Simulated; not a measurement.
This script for an SCF with error handling of Be2C, space group Fm-3m with the program, Python API holds a mistake.

Script `be2c.py`:
```python
import dft as az

FUNCTIONAL = "r2scan"
CUTOFF = 650
K_SPACING = 0.44


def main() -> None:
    lattice = az.Lattice(
        (0.0, 2.165, 2.165),
        (2.165, 0.0, 2.165),
        (2.165, 2.165, 0.0),
    )
    sites = [
        ("Be", (0.25, 0.25, 0.25)),
        ("Be", (0.75, 0.75, 0.75)),
        ("C", (0.0, 0.0, 0.0)),
    ]
    be2c = az.Crystal(lattice=lattice)
    for symbol, position in sites:
        be2c = be2c.atom(symbol, position)

    base = (
        be2c.calculation()
        .functional(FUNCTIONAL)
        .pseudopotentials("paw")
        .basis(CUTOFF)
        .kpoints(spacing=K_SPACING)
        .occupations(az.OccupationsMethod.FIXED)
    )

    attempts = [
        dict(mixer="broyden", beta=0.8, budget=6),
        dict(mixer="broyden", beta=0.3, budget=10),
        dict(mixer="msr1", beta=0.2, budget=100),
    ]
    for attempt in attempts:
        try:
            res = base.mixing(attempt["mixer"], beta=attempt["beta"]).scf(max_iterations=attempt["budget"]).run(threads=1)
        except az.NonConvergedError as error:
            print(attempt, "->", str(error).split(";")[0][:110])
            continue
        print(attempt, "-> converged in", res.report["n_iterations"], "iterations, F =", round(res.report["free_energy_ev"], 5), "eV")
        break
    else:
        raise SystemExit("no attempt converged")


if __name__ == "__main__":
    main()
```

```console
$ python be2c.py
Traceback (most recent call last):
  File "be2c.py", line 50, in <module>
    main()
    ~~~~^^
  File "be2c.py", line 9, in main
    lattice = az.Lattice(
        (0.0, 2.165, 2.165),
        (2.165, 0.0, 2.165),
        (2.165, 2.165, 0.0),
    )
TypeError: Lattice.__init__() takes 1 positional argument but 4 were given
$ echo $?
1
```

Why does it end like this?

The fault: a lattice is made by Lattice.of, not by the class itself. The change:

```diff
--- before
+++ after
@@ -8,3 +8,3 @@
 def main() -> None:
-    lattice = az.Lattice(
+    lattice = az.Lattice.of(
         (0.0, 2.165, 2.165),
```

After the fix:

```console
$ python be2c.py
{'mixer': 'broyden', 'beta': 0.8, 'budget': 6} -> converged in 5 iterations, F = -439.20416 eV
```

Reading the output:
- Total energies depend on the potentials; only differences at equal settings carry meaning. A total without «per atom» is that of the cell as typed.
- The structure is a deposited one; some such entries were measured under pressure or heat, so a shift against it needn't be the functional's error alone.
- The whole script took 1.3 s on 1 thread of Arm Neoverse V2 (shared host), peak memory 0.36 GiB.

(Lines on the test bed's own set-up are left out of the output.)
